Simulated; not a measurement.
Settings and field gradients in H₄BrN

Cell: a COD entry, ions relaxed with PBE at fixed cell.

Space group P4/nmm:1 (No. 129); a = 5.8260, c = 4.1360 Å.

```csv
site,Wyckoff,site symmetry,x,y,z
H,8i,.m.,0.0000,0.1472,0.1440
Br,2c,4mm,0.0000,0.5000,0.4251
N,2a,-4m2,0.0000,0.0000,0.0000
```

One atom of each set is listed.

Reference run. Computed with an electronic-structure code: DFT, PBE, plane waves and PAW, scalar-relativistic, 420 eV cutoff, Γ-centred 5×5×7 k-points, Fermi–Dirac smearing 0.02 eV.

It gives V_zz (10²¹ V/m²) Br -3.83 (η 0.00), H 2.67 (η 0.00), among others. Each of these runs changes the input as listed (caps on SCF iterations aside):

A. scf.algorithm: not typed → direct_min; basis.xc_grid: not typed → 3; scf.occupations.method: fermi_dirac → cold; scf.occupations.width: 0.02 → 0.3
B. scf.occupations.method: fermi_dirac → gaussian; scf.occupations.width: 0.02 → 0.025
C. magnetization: not typed → {spin_polarized: true}
D. kpoints.mp_grid.grid: [5, 5, 7] → [4, 4, 6]; hamiltonian.pseudopotentials: {kind: paw} → {kind: nc, accuracy: standard}; scf.mixing.algorithm: not typed → broyden; scf.mixing.beta: not typed → 0.9; scf.mixing.ndim: not typed → 8

**Question.** Which of these changes matter for the gradients?

**Answer.** 

```csv
run,Br V_zz (η),H V_zz (η),"largest change of a gradient tensor, all atoms",note
A,-3.83 (0.00),2.67 (0.00),0.00,converged
B,-3.83 (0.00),2.67 (0.00),0.00,converged
C,-3.83 (0.00),2.67 (0.00),0.00,converged
D,–,–,–,refused: output.efg without hamiltonian.pseudopotentials.kind: paw|paw_fr|all_electron or hamiltonian.pseudopotentials.kind: all_electron — the all-electron EFG reconstruction …
```

None of the runs that finished moves a gradient tensor by more than 0.01.

On the reference run: The lattice is static: at room temperature ammonium may turn and average the couplings of its hydrogen.

Cost: 4 of the runs behind this (inputs of 12 atoms) took 11 to 30 s of wall time each, on one thread of Arm Neoverse V1 or Intel Xeon Platinum 8488C (Sapphire Rapids). Launch command: `dft run input.yaml --threads 1 --pin off --max-ram 2560MiB --backend cpu --events-out ev --progress --plain --runs-dir out`. The hosts were shared, so the times are rough. The program was a development build.
